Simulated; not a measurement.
Crystal: AlAs.

```
CELL_PARAMETERS angstrom
0.00000 2.83040 2.83040
2.83040 0.00000 2.83040
2.83040 2.83040 0.00000
ATOMIC_POSITIONS crystal
As 0.75000 0.75000 0.75000
Al 0.00000 0.00000 0.00000
```

* Program: an electronic-structure code
* Task: relaxation of cell and atoms
* Functional: revPBE
* Potentials or basis: all-electron LAPW, scalar-relativistic
* Basis error allowed: 0.001 eV/atom
* k mesh: 8 × 8 × 8
* Occupations: fermi-dirac, width 0.05 eV
* Spin: no spin polarisation

At the start: volume 22.67 Å³/atom.

Q: How do energy, volume and symmetry change on relaxing?

A: Over 4 steps the energy falls by 13.6 meV/atom and the volume is 23.87 Å³/atom (+5.3 %); space group F-43m (No. 216, to 0.05 Å).

The path:
| step | energy change (eV) | largest force (eV/Å) | volume (Å³) |
| --- | --- | --- | --- |
| 1 | 0.0000 | 0.0000 | 45.35 |
| 2 | -0.0266 | 0.0000 | 47.41 |
| 3 | -0.0272 | 0.0000 | 47.75 |
| 4 | -0.0272 | 0.0000 | 47.75 |

Final structure:
```cif
data_structure
_symmetry_space_group_name_H-M 'P 1'
_symmetry_Int_Tables_number 1
_cell_length_a 4.0722
_cell_length_b 4.0722
_cell_length_c 4.0722
_cell_angle_alpha 60.000
_cell_angle_beta 60.000
_cell_angle_gamma 60.000
_cell_volume 47.75
loop_
_atom_site_label
_atom_site_type_symbol
_atom_site_fract_x
_atom_site_fract_y
_atom_site_fract_z
_atom_site_occupancy
As1 As 0.75000 0.75000 0.75000 1
Al1 Al 0.00000 0.00000 0.00000 1
```

Timing: the revPBE cell relaxation behind this (2 atoms in its input) took 27 s of wall time on one thread of Arm Neoverse V1, with a peak memory of 0.28 GiB. The command was `dft run input.yaml --threads 1 --pin off --max-ram 3072MiB --backend cpu --events-out ev --progress --plain --runs-dir out`. The host was shared, so the time is rough. The program was a development build.
